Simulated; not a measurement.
# SCF settings study, MgO

MgO is taken as a measured crystal structure (space group Fm-3m), 2 atoms in the cell. Source: COD entry 9006759; the sample's temperature and pressure aren't taken into account, and it need not be the stable phase.

```
CELL_PARAMETERS angstrom
0.00000 2.13750 2.13750
2.13750 0.00000 2.13750
2.13750 2.13750 0.00000
ATOMIC_POSITIONS crystal
Mg 0.00000 0.00000 0.00000
O 0.50000 0.50000 0.50000
```

Atoms are numbered from 1 in the order listed.

All numbers below come from DFT, r2SCAN, PAW, plane waves, scalar-relativistic.

| Item | Value |
| --- | --- |
| Plane-wave cutoff | 500 eV |
| k-point mesh | 9×9×9 (Γ-centred) |
| Occupations | Fermi–Dirac smearing, 0.02 eV |
| Valence electrons | 16 |
| Spin | off |

The starting density is a sum of atomic densities corrected by a trained network, so it is already close to self-consistency.

Gaps of semilocal functionals run low against measured ones.

Launched as:
```sh
dft run input.yaml --threads 2 --pin off --max-ram 5120MiB --backend cpu --events-out ev --progress --plain --runs-dir out
```

Machine: 2 threads of Arm Neoverse V2 (shared host).

Each row changes the named settings. The search for lower states is off throughout, and rows that name a mixer don't switch to direct minimisation unless they say so. “A, then B” is a new run with the settings A changed by B. Counts include iterations that the program adds to test a close or to solve more bands, and some failed runs stop two short of their limit.

| settings | iteration limit | outcome | wall time (s) | result against the default run |
| --- | --- | --- | --- | --- |
| default SCF settings | default | converged in 6 iterations | 0.87 | reference |
| MSR1 mixing, preconditioner Resta | 60 | converged in 6 iterations | 0.9 | the same free energy |
| k-point mesh 5x5x5 | 60 | converged in 6 iterations | 0.62 | free energy shifted by +0.8 meV/atom |
| direct minimisation | 150 | converged in 5 iterations | 1.6 | the same free energy |
| unknown smearing fermi | default | input refused | 0.02 | YAML parse error: error: line 17 column 26: unknown occupation method `fermi` (expected fermi_dirac ∣ gaussian ∣ methfessel_paxton ∣ cold ∣ fixed ∣ tetrahedron ∣ [...] |
| Anderson, β 0.02, history 2, no preconditioner | 60 | converged in 36 iterations | 2.2 | the same free energy |
| density-residual threshold 1e-3 eV | default | converged in 6 iterations | 0.86 | the same free energy, the program's other tests kept it going past the loose threshold |
| Fermi–Dirac smearing, width 0.8 eV | 60 | converged in 6 iterations | 0.93 | free energy shifted by -6.6 meV/atom, zero-width estimate shifted by +12.9 meV/atom, pressure -6.8 GPa against -7.5 |
| fixed occupations | 60 | converged in 6 iterations | 0.88 | free energy unchanged, zero-width estimate unchanged |
| linear mixing, β 0.9, no preconditioner | 60 | not converged after 60 iterations | 6.2 | cycles |
| linear mixing, β 0.9, no preconditioner, then mixing history raised to 8 | 60 | converged in 6 iterations | 0.89 | the same free energy |
| linear mixing, β 0.9, no preconditioner, then a switch to direct minimisation allowed after 20 iterations, with a limit of 60 | 60 | converged in 25 iterations | 4.8 | the same free energy |
| linear mixing, β 0.9, no preconditioner, then Kerker preconditioner added | 60 | converged in 8 iterations | 0.98 | the same free energy |
| linear mixing, β 0.9, no preconditioner, then β lowered to 0.225 | 60 | converged in 22 iterations | 1.6 | the same free energy |

With the default settings (MSR1 mixing, preconditioner none) the run converges, with a gap of 5.19 eV on the k-mesh. At the default threshold and band count the same state takes 5 iterations at best (“direct minimisation”) and 36 at worst (“Anderson, β 0.02, history 2, no preconditioner”). 2 of 14 runs gave no result.
